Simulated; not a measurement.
A plane-wave DFT run (scalar-relativistic PAW potentials unless the input names others): input and command.

```yaml
crystal:
  lattice:
    - [4.2739336017, 0.0, 0.0]
    - [0.0, 4.2739336017, 0.0]
    - [0.0, 0.0, 4.2739336017]
  atoms:
    - { symbol: Ag, position: [0.5, 0.0, 0.5] }
    - { symbol: Ag, position: [0.0, 0.5, 0.5] }
    - { symbol: Ag, position: [0.5, 0.5, 0.0] }
    - { symbol: Au, position: [0.0, 0.0, 0.0] }
basis:
  ecutwfc: "30 meV"
kpoints:
  mp_grid: { grid: [10, 10, 10] }
hamiltonian:
  xc: pbesol
scf:
  occupations: { method: gaussian, width: 0.1 }
  max_iter: 100
output:
  forces: true
  eigenvalues: true
  stress: true
```

```bash
dft run input.yaml --threads 1 --pin off --max-ram 1331MiB --backend cpu --events-out ev --progress --plain --runs-dir out
```

What will the program do with this input?

The program refuses it, because of a cutoff in the wrong unit (basis.ecutwfc: 420 → "30 meV"). With the sound run's settings it is accepted.

Abridged log:
```
Error: inconsistent input (basis.ecutwfc, kpoints): the smallest per-k basis holds n_pw = 0 plane waves (k-point 1, counted from 0 among those solved) but the deck needs at least 39 band(s) per channel, and no run solves more bands than the smallest per-k basis has plane waves; raise basis.ecutwfc until the smallest per-k basis, which caps the automatic band count, holds at least 39 plane waves
```